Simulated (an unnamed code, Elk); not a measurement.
**Do two all-electron codes agree on ZrS$_{2}$?**

```yaml
crystal:
  lattice:
    - [3.63000, 0.00000, 0.00000]
    - [-1.81500, 3.14367, 0.00000]
    - [0.00000, 0.00000, 5.85000]
  atoms:
    - { symbol: Zr, position: [0.00000, 0.00000, 0.00000] }
    - { symbol: S, position: [0.33333, 0.66667, 0.24920] }
    - { symbol: S, position: [0.66667, 0.33333, 0.75080] }
```

Atom numbers follow the list: Zr1, S2, S3.

The cell is COD entry 5910006, as deposited and not checked against the literature; nothing was relaxed.

All numbers are computed: DFT, PBE, all-electron LAPW, scalar-relativistic (unnamed code); DFT, PBE, all-electron APW+lo, Dirac cores, scalar-relativistic bands (Elk 11.2.3 with local patches).

For LAPW: a Γ-centred 10×10×5 k mesh, Fermi–Dirac smearing of 0.01 eV, basis error target 1 meV/atom, no spin polarisation. Elk uses a Γ-centred 9×9×5 k mesh, Fermi–Dirac smearing of 0.0136 eV, R·Kmax = 8 on the mean sphere radius, lmax = 10; local orbitals for empty d or f shells were added to the species files.

Levels are in eV from the valence-band top of each run, named by the unnamed code's filling and matched by band index.

```csv
quantity,unnamed code,Elk,difference
band gap (eV),0.797,0.796,-0.001
"third level below zero at Γ (0.000, 0.000, 0.000)",-0.114,-0.114,0.000
"highest filled level at Γ (0.000, 0.000, 0.000)",-0.012,-0.012,0.000
"lowest empty level at Γ (0.000, 0.000, 0.000)",1.545,1.542,-0.003
"third empty level at Γ (0.000, 0.000, 0.000)",2.251,2.249,-0.002
"third level below zero at H (0.333, 0.333, 0.500)",-2.125,-2.124,+0.001
"highest filled level at H (0.333, 0.333, 0.500)",-1.899,-1.897,+0.002
"lowest empty level at H (0.333, 0.333, 0.500)",2.360,2.358,-0.002
"third empty level at H (0.333, 0.333, 0.500)",2.831,2.830,-0.001
"third level below zero at L (0.500, 0.000, 0.500)",-2.419,-2.417,+0.002
"highest filled level at L (0.500, 0.000, 0.500)",-0.820,-0.819,+0.001
"lowest empty level at L (0.500, 0.000, 0.500)",0.797,0.796,-0.001
"third empty level at L (0.500, 0.000, 0.500)",3.673,3.672,-0.001
Vzz at Zr1 (10²¹ V/m²; the unnamed code by crystal-made datasets),-1.321,-1.449,-0.128
Vzz at S2 (10²¹ V/m²; the unnamed code by crystal-made datasets),0.140,0.181,+0.041
```

How closely do the listed levels (all under 8 eV) agree, and where least?

On average within 1 meV; the largest difference is 3 meV, for the lowest empty level at Γ (0.000, 0.000, 0.000). Mesh, smearing or basis can differ between the runs, so the differences give a measure of numerical error and don't rank the programs.

Wall time of the runs with 3 atoms in the input: unnamed code (2 runs), 22 to 60 s each. They ran on one thread of Intel Xeon Platinum 8259CL (Skylake/Cascade Lake). The times give a sense of scale. The hosts were shared, and the unnamed code was a development build.
